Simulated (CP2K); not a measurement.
# AgCl (Chlorargyrite) (Fm-3m) in CP2K: reference runs, part 2 of 2

CP2K 2026.2. Earlier steps stand in the parts before.

### Step 5. Single point, PBE, 20.05 Å³/atom (volume scaled by 0.98)

File agcl_eos.inp:

```
&GLOBAL
  PROJECT agcl_eos
  RUN_TYPE ENERGY_FORCE
  PRINT_LEVEL LOW
&END GLOBAL
&FORCE_EVAL
  METHOD QS
  STRESS_TENSOR ANALYTICAL
  &DFT
    BASIS_SET_FILE_NAME BASIS_MOLOPT_UZH
    POTENTIAL_FILE_NAME POTENTIAL_UZH
    WFN_RESTART_FILE_NAME previous-RESTART.kp
    &MGRID
      CUTOFF 450
      REL_CUTOFF 60
      NGRIDS 5
    &END MGRID
    &QS
      METHOD GPW
      EPS_DEFAULT 1.0E-10
    &END QS
    &KPOINTS
      SCHEME MONKHORST-PACK 8 8 8
      GAMMA_CENTERED T
      SYMMETRY T
      SYMMETRY_BACKEND SPGLIB
    &END KPOINTS
    &SCF
      SCF_GUESS RESTART
      EPS_SCF 1.0E-6
      MAX_SCF 100
      ADDED_MOS 13
      CHOLESKY OFF
      EPS_EIGVAL 1.0E-7
      &DIAGONALIZATION ON
        ALGORITHM STANDARD
      &END DIAGONALIZATION
      &MIXING ON
        METHOD BROYDEN_MIXING
        ALPHA 0.4
        BETA 1.5
        NBUFFER 8
      &END MIXING
      &SMEAR ON
        METHOD FERMI_DIRAC
        ELECTRONIC_TEMPERATURE 580.23
      &END SMEAR
    &END SCF
    &XC
      &XC_FUNCTIONAL PBE
      &END XC_FUNCTIONAL
    &END XC
    &PRINT
      &KPOINTS ON
      &END KPOINTS
      &MULLIKEN ON
      &END MULLIKEN
      &MO ON
        ENERGIES T
        OCCUPATION_NUMBERS T
        &EACH
          QS_SCF 0
        &END EACH
        ADD_LAST NUMERIC
      &END MO
    &END PRINT
  &END DFT
  &SUBSYS
    &CELL
      A 3.8419144244 0.0000000000 0.0000000000
      B 1.9209572121 3.3271954907 0.0000000000
      C 1.9209572121 1.1090651635 3.1369099918
      PERIODIC XYZ
    &END CELL
    &COORD
      SCALED
      Ag  0.0000000000 0.0000000000 0.0000000000
      Cl  0.5000000000 0.5000000000 0.5000000000
    &END COORD
    &KIND Ag
      BASIS_SET TZVP-MOLOPT-PBE-GTH-q11
      POTENTIAL GTH-PBE-q11
    &END KIND
    &KIND Cl
      BASIS_SET TZVP-MOLOPT-PBE-GTH-q7
      POTENTIAL GTH-PBE-q7
    &END KIND
    &PRINT
      &ATOMIC_COORDINATES ON
      &END ATOMIC_COORDINATES
      &CELL ON
      &END CELL
    &END PRINT
  &END SUBSYS
  &PRINT
    &FORCES ON
    &END FORCES
    &STRESS_TENSOR ON
    &END STRESS_TENSOR
  &END PRINT
&END FORCE_EVAL
```

On the command line:

```
$ OMP_NUM_THREADS=1 cp2k.psmp -i agcl_eos.inp -o agcl_eos.out
```

Results (log left out):

| Item | Value |
| --- | --- |
| Free energy | -1418.4225 eV |
| Pressure | 5.3 GPa |
| Band gap on the k mesh | 0.88 eV, indirect (least direct gap 3.38 eV) |
| Mulliken charges | Ag +0.54; Cl -0.54 e |

Caveat: Mulliken charges move with the basis; the basis of atomic orbitals isn't converged, which shifts pressures, moduli and gaps.

### Step 6. Single point, PBE, 20.87 Å³/atom (volume scaled by 1.02)

Edit agcl_eos.inp of step 5 so:

```diff
@@ -69,5 +69,5 @@
     &CELL
-      A 3.8419144244 0.0000000000 0.0000000000
-      B 1.9209572121 3.3271954907 0.0000000000
-      C 1.9209572121 1.1090651635 3.1369099918
+      A 3.8934898998 0.0000000000 0.0000000000
+      B 1.9467449499 3.3718611627 0.0000000000
+      C 1.9467449499 1.1239537209 3.1790211911
       PERIODIC XYZ
```

Potentials or basis: POTENTIAL_UZH Ag GTH-PBE-q11, Cl GTH-PBE-q7; TZVP-MOLOPT-PBE-GTH basis.

On the command line:

```
$ OMP_NUM_THREADS=1 cp2k.psmp -i agcl_eos.inp -o agcl_eos.out
```

It converged, with:

```
Free energy            : -1418.4630 eV
Pressure               : 2.8 GPa
Band gap on the k mesh : 0.88 eV, indirect (least direct gap 3.24 eV)
Mulliken charges       : Ag +0.55; Cl -0.55 e
```

Caveat: Mulliken charges move with the basis; the basis of atomic orbitals isn't converged, which shifts pressures, moduli and gaps.

### Step 7. Single point, PBE, 19.64 Å³/atom (volume scaled by 0.96)

Edit agcl_eos.inp of step 6 so:

```diff
@@ -69,5 +69,5 @@
     &CELL
-      A 3.8934898998 0.0000000000 0.0000000000
-      B 1.9467449499 3.3718611627 0.0000000000
-      C 1.9467449499 1.1239537209 3.1790211911
+      A 3.8155991162 0.0000000000 0.0000000000
+      B 1.9077995580 3.3044057653 0.0000000000
+      C 1.9077995580 1.1014685884 3.1154236326
       PERIODIC XYZ
```

Potentials or basis: POTENTIAL_UZH Ag GTH-PBE-q11, Cl GTH-PBE-q7; TZVP-MOLOPT-PBE-GTH basis.

On the command line:

```
$ OMP_NUM_THREADS=1 cp2k.psmp -i agcl_eos.inp -o agcl_eos.out
```

agcl_eos.out:

```text

 CP2K| version string:                                       CP2K version 2026.2
 CP2K| Input file name                                              agcl_eos.inp

 GLOBAL| Force Environment number                                              1
 GLOBAL| Basis set file name                                    BASIS_MOLOPT_UZH
 GLOBAL| Potential file name                                       POTENTIAL_UZH
 GLOBAL| MM Potential file name                                     MM_POTENTIAL
 GLOBAL| Coordinate file name                                      __STD_INPUT__
 GLOBAL| Method name                                                        CP2K
 GLOBAL| Project name                                                   agcl_eos
 GLOBAL| Run type                                                   ENERGY_FORCE
 GLOBAL| FFT library                                                       FFTW3
[... 6 lines left out ...]
 GLOBAL| Total number of message passing processes                             1
 GLOBAL| Number of threads for this process                                    1
 GLOBAL| CPU model name                                                  UNKNOWN

[... 563 lines left out ...]
 # Total charge                             18.000000                 -0.000000

 !-----------------------------------------------------------------------------!

 ENERGY| Total FORCE_EVAL ( QS ) energy [hartree]            -52.124948221741356

 FORCES| Atomic forces [hartree/bohr]
 FORCES|   Atom     x               y               z               |f|
 FORCES|      1  2.26296669E-09  1.57229318E-09  6.49941891E-09   7.05943130E-09
 FORCES|      2 -2.26297561E-09 -1.57230781E-09 -6.49953321E-09   7.05954265E-09
 FORCES| Sum    -8.91866729E-15 -1.46266711E-14 -1.14292478E-13
 FORCES| Total atomic force                                       1.15569255E-13

 STRESS| Analytical stress tensor [bar]
 STRESS|                        x                   y                   z
 STRESS|      x        6.72423127869E+04   4.09545049617E-02  -7.34794401170E-02
 STRESS|      y        4.09545049617E-02   6.72422612686E+04   2.77629892871E-02
 STRESS|      z       -7.34794401170E-02   2.77629892871E-02   6.72423236271E+04
 STRESS| 1/3 Trace                                             6.72422992276E+04
 STRESS| Determinant                                           3.04037858414E+14

 STRESS| Eigenvectors and eigenvalues of the analytical stress tensor [bar]
 STRESS|                        1                   2                   3
 STRESS| Eigenvalues   6.72422031609E+04   6.72423021420E+04   6.72423923798E+04
 STRESS|      x          -0.576711930018      0.429668807976      0.694829522421
 STRESS|      y           0.645630486804      0.760845666338      0.065384604638
 STRESS|      z          -0.500564305843      0.486311204340     -0.716196054338
```

Hardware: 1 thread of Arm Neoverse V1, shared host.

What came out:

* Free energy: -1418.3920 eV
* Pressure: 6.7 GPa
* Band gap on the k mesh: 0.88 eV, indirect (least direct gap 3.46 eV)
* Mulliken charges: Ag +0.53; Cl -0.53 e

Caveat: Mulliken charges move with the basis; the basis of atomic orbitals isn't converged, which shifts pressures, moduli and gaps.

### Step 8. Single point, PBE, 21.28 Å³/atom (volume scaled by 1.04)

Edit agcl_eos.inp of step 7 so:

```diff
@@ -69,5 +69,5 @@
     &CELL
-      A 3.8155991162 0.0000000000 0.0000000000
-      B 1.9077995580 3.3044057653 0.0000000000
-      C 1.9077995580 1.1014685884 3.1154236326
+      A 3.9187730102 0.0000000000 0.0000000000
+      B 1.9593865051 3.3937569785 0.0000000000
+      C 1.9593865051 1.1312523261 3.1996647643
       PERIODIC XYZ
```

On the command line:

```
$ OMP_NUM_THREADS=1 cp2k.psmp -i agcl_eos.inp -o agcl_eos.out
```

Results (log left out):

| Property | Result |
| --- | --- |
| Free energy | -1418.4745 eV |
| Pressure | 1.7 GPa |
| Band gap on the k mesh | 0.89 eV, indirect (least direct gap 3.17 eV) |
| Mulliken charges | Ag +0.55; Cl -0.55 e |

Caveat: Mulliken charges move with the basis; the basis of atomic orbitals isn't converged, which shifts pressures, moduli and gaps.

### Step 9. Single point, PBE, 19.23 Å³/atom (volume scaled by 0.94)

Edit agcl_eos.inp of step 8 so:

```diff
@@ -69,5 +69,5 @@
     &CELL
-      A 3.9187730102 0.0000000000 0.0000000000
-      B 1.9593865051 3.3937569785 0.0000000000
-      C 1.9593865051 1.1312523261 3.1996647643
+      A 3.7889157319 0.0000000000 0.0000000000
+      B 1.8944578659 3.2812972766 0.0000000000
+      C 1.8944578659 1.0937657588 3.0936367405
       PERIODIC XYZ
```

Potentials or basis: POTENTIAL_UZH Ag GTH-PBE-q11, Cl GTH-PBE-q7; TZVP-MOLOPT-PBE-GTH basis.

On the command line:

```
$ OMP_NUM_THREADS=1 cp2k.psmp -i agcl_eos.inp -o agcl_eos.out
```

It converged, with:

| Item | Value |
| --- | --- |
| Free energy | -1418.3535 eV |
| Pressure | 8.4 GPa |
| Band gap on the k mesh | 0.89 eV, indirect (least direct gap 3.54 eV) |
| Mulliken charges | Ag +0.53; Cl -0.53 e |

Caveat: Mulliken charges move with the basis; the basis of atomic orbitals isn't converged, which shifts pressures, moduli and gaps.

### Step 10. Single point, PBE, 21.69 Å³/atom (volume scaled by 1.06)

Edit agcl_eos.inp of step 9 so:

```diff
@@ -69,5 +69,5 @@
     &CELL
-      A 3.7889157319 0.0000000000 0.0000000000
-      B 1.8944578659 3.2812972766 0.0000000000
-      C 1.8944578659 1.0937657588 3.0936367405
+      A 3.9437340208 0.0000000000 0.0000000000
+      B 1.9718670104 3.4153738479 0.0000000000
+      C 1.9718670104 1.1384579493 3.2200453441
       PERIODIC XYZ
```

On the command line:

```
$ OMP_NUM_THREADS=1 cp2k.psmp -i agcl_eos.inp -o agcl_eos.out
```

Results (log left out):

```yaml
Free_energy: -1418.4809 eV
Pressure: 0.8 GPa
Band_gap_on_the_k_mesh: 0.89 eV, indirect (least direct gap 3.11 eV)
Mulliken_charges: Ag +0.55; Cl -0.55 e
```

Caveat: Mulliken charges move with the basis; the basis of atomic orbitals isn't converged, which shifts pressures, moduli and gaps.

### Step 11. Equation of state, PBE

This step only gathers the single runs of the series.

What came out:

```
Equilibrium volume : 22.09 Å³/atom (rough: see the caveat)
Bulk modulus       : 42 GPa (rough)
```

Energy against volume, from the lowest point:
| volume (Å³/atom) | energy (meV/atom) |
| --- | --- |
| 19.231 | 63.73 |
| 19.640 | 44.48 |
| 20.049 | 29.23 |
| 20.458 | 17.52 |
| 20.868 | 8.97 |
| 21.277 | 3.24 |
| 21.686 | 0.00 |

Caveat: the minimum lies near or beyond the end of the volumes run; the basis of atomic orbitals isn't converged, which shifts pressures, moduli and gaps.

### Step 12. The runs side by side

| task | cell | NGRIDS | gap on the mesh (eV) | pressure (GPa) |
| --- | --- | --- | --- | --- |
| single point | as given | 5 | 0.88 | 3.9 |
| single point | atoms moved at random, drawn with an rms of 0.05 Å | 4 | 0.88 | 4.0 |
| equation of state | as given | 5 | - | - |

Alike in all rows: level PBE; potentials or basis POTENTIAL_UZH Ag GTH-PBE-q11, Cl GTH-PBE-q7; TZVP-MOLOPT-PBE-GTH basis; no spin polarisation; k mesh 8 × 8 × 8; smearing fermi-dirac 0.05 eV.

Caveats: the basis of atomic orbitals isn't converged, which shifts pressures, moduli and gaps; the minimum lies near or beyond the end of the volumes run (some runs).

Total energies depend on the potentials used, so only differences within one code and one set of settings carry meaning.

### Step 13. How close it comes

Step 2. Against the measured gap of AgCl, 3.249 eV (indirect; a printed reference work, data compilation), the calculated 0.88 eV is off by -2.37 eV. So large a miss can be the level of theory's own, or it may mean another phase, state or a wrong row. Spin-orbit coupling on Ag is left out. The value is that of PBE in an atomic basis (POTENTIAL_UZH Ag GTH-PBE-q11, Cl GTH-PBE-q7; TZVP-MOLOPT-PBE-GTH basis), whose error adds to the functional's, on a finite k mesh, which can miss the band edges, without temperature or zero-point motion. Semilocal functionals fall short of measured gaps as a rule.
